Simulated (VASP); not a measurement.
A run of VASP 6.6.1 is set up as follows.

Contents of INCAR:

```
PREC = Accurate ; ENCUT = 600
EDIFF = 1E-6 ; ISMEAR = -1
SIGMA = 0.05 ; LREAL = F
LASPH = T ; NELM = 80
ALGO = Normal ; ISIF = 3
LWAVE = F ; LCHARG = F
GGA = PS ; IBRION = 2
NSW = 40 ; EDIFFG = -0.01
PSTRESS = 100
```

The input KPOINTS:

```
regular mesh
0
Gamma
  5 5 5
```

File POSCAR:

```
TaF3
1.0
    3.9012000000      0.0000000000      0.0000000000
    0.0000000000      3.9012000000      0.0000000000
    0.0000000000      0.0000000000      3.9012000000
Ta F
1 3
Direct
    0.0000000000      0.0000000000      0.0000000000
    0.0000000000      0.0000000000      0.5000000000
    0.0000000000      0.5000000000      0.0000000000
    0.5000000000      0.0000000000      0.0000000000
```

Potentials or basis: VASP PAW PBE potentials, release 64 (Ta_pv, F).

Command:

```bash
$ cat potpaw_PBE.64/Ta_pv/POTCAR potpaw_PBE.64/F/POTCAR > POTCAR
$ mpirun -np 1 vasp_std > vasp.out
```

(1) What does it give for the band gap on the k mesh?

(2) Estimate the space group after relaxing (to 0.05 Å).

(3) Estimate the relaxed volume.

(4) Predict the relaxed cell.

Results:

(1) none (metal or under the smearing width).

(2) Pm-3m (No. 221).

(3) 15.75 Å³/atom.

(4) a = 3.979 Å, b = 3.979 Å, c = 3.979 Å, α = 90.00°, β = 90.00°, γ = 90.00°.

Caveat: the cell is relaxed towards a set pressure, so the enthalpy falls and the energy may rise; the PAW data sets were made with another functional, which shifts forces and pressure a little.

Cost: the PBEsol cell relaxation behind this (4 atoms in its input) took 26 s of wall time on one MPI rank of Intel Xeon Platinum 8488C (Sapphire Rapids). The host was shared with other jobs, which can slow a run.
